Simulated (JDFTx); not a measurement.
Runs of JDFTx 1.7.0 (patched build) on GaAs. Symmetry: F-43m, No. 216, cubic system. Conventional cell: a = 5.654 Å, b = 5.654 Å, c = 5.654 Å, α = 90.00°, β = 90.00°, γ = 90.00°. As (site symmetry -43m) has 4 Ga at 2.45 Å as nearest neighbours. Ga (site symmetry -43m) has 4 As at 2.45 Å as nearest neighbours. 

```csv
task,level,potentials or basis,cell,k mesh,cutoff (eV),density cutoff over wavefunction cutoff,SCF threshold on the energy,further solve for the empty bands,gap on the mesh (eV),pressure (GPa)
relaxation of the atoms,LDA,PseudoDojo-SR-LDA-0.4.1-standard,atoms relaxed from: relaxed cell strained by 0.01 in Voigt component 1,5 × 5 × 5,1088,8,1e-10 Ha,no,(a),-0.8
relaxation of the atoms,LDA,PseudoDojo-SR-LDA-0.4.1-standard,atoms relaxed from: relaxed cell strained by -0.01 in Voigt component 1,5 × 5 × 5,1088,8,1e-10 Ha,no,0.52,0.7
relaxation of the atoms,LDA,PseudoDojo-SR-LDA-0.4.1-standard,atoms relaxed from: relaxed cell strained by 0.01 in Voigt component 4,5 × 5 × 5,1088,8,1e-10 Ha,no,0.44,-0.1
single point,PBE,PseudoDojo-SR-PBE-0.5-standard,as given,8 × 8 × 8,1143,4,1e-08 Ha,yes,0.52,3.4
relaxation of the atoms,LDA,PseudoDojo-SR-LDA-0.4.1-standard,atoms relaxed from: relaxed cell strained by -0.01 in Voigt component 4,5 × 5 × 5,1088,8,1e-10 Ha,no,0.44,-0.1
single point,PBE,PseudoDojo-SR-PBE-0.5-standard,"atoms moved at random, drawn with an rms of 0.05 Å",8 × 8 × 8,1143,4,1e-08 Ha,yes,0.20,3.7
relaxation of cell and atoms,LDA,PseudoDojo-SR-LDA-0.4.1-standard,relaxed,5 × 5 × 5,1088,8,1e-10 Ha,no,0.49,0.0
```

Alike in all rows: no spin polarisation; smearing fermi-dirac 0.05 eV.

**Question.** Fill in the values left out.

**Answer.** (a) 0.39.

Caveats: an odd mesh through Γ misses points on the zone boundary, where band edges often lie (some runs); the relaxation stopped at its first step, so nothing moved (some runs).

A k mesh can miss the band edges, and the runs leave out spin-orbit coupling on As, Ga.

Wall-clock times with 2 atoms in the input: LDA cell relaxation, 1.8 min on one thread of Intel Xeon Platinum 8488C (Sapphire Rapids); LDA relaxation (4 runs), 50 s to 2.6 min each on one thread of Intel Xeon Platinum 8488C (Sapphire Rapids); PBE single point (2 runs), 2.1 to 20 min each on one thread of Arm Neoverse V1. Launch command: `jdftx -c 1 -i GaAs.in -o GaAs.out`. This isn't a like-for-like benchmark. The hosts were shared, so the times are rough.
